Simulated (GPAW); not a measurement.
Crystal: MnAu.

```
CELL_PARAMETERS angstrom
3.20776 0.00000 0.00000
0.00000 3.20776 0.00000
0.00000 0.00000 3.20776
ATOMIC_POSITIONS crystal
Au 0.00000 0.00000 0.00000
Mn 0.50000 0.50000 0.50000
```

The cell comes from a database or a generator and needn't be the stable form of this composition.

Base run:

| Item | Value |
| --- | --- |
| Program | GPAW 26.7.0 |
| Functional | PBEsol |
| Potentials or basis | PAW data sets generated in the run's folder for this functional |
| Cutoff | 600 eV |
| Basis | pw |
| k mesh | 8 × 8 × 8 |
| Occupations | fermi-dirac, width 0.05 eV |
| Spin | collinear spin, ferromagnetic start |
| Starting moments | [0.0, 4.0] μB |
| Hubbard terms | Au d U = 3 eV |

Its results: pressure -4.6 GPa; net moment 4.06 μB per cell; site moments Au +0.05; Mn +3.78 μB.

**Question.** The run is repeated on the same cell with these changes: hubbard terms from Au d U = 3 eV to Au d U = 6 eV. What comes out?

**Answer.** Pressure -4.1 GPa; net moment 4.09 μB per cell; site moments Au +0.04; Mn +3.81 μB.

Caveats: with these Cu and Au data sets, volumes or pressures lay over 1.5 % or 2 GPa off other programs in two to four cells of ten; the U is typed as a test and isn't derived for this compound.

Run times: of two timed runs behind this (PBEsol+U band structure; inputs of 2 atoms), the shorter needed 71 s of wall time and the longer 72 s, on one thread of Arm Neoverse V2. The hosts were shared with other jobs.
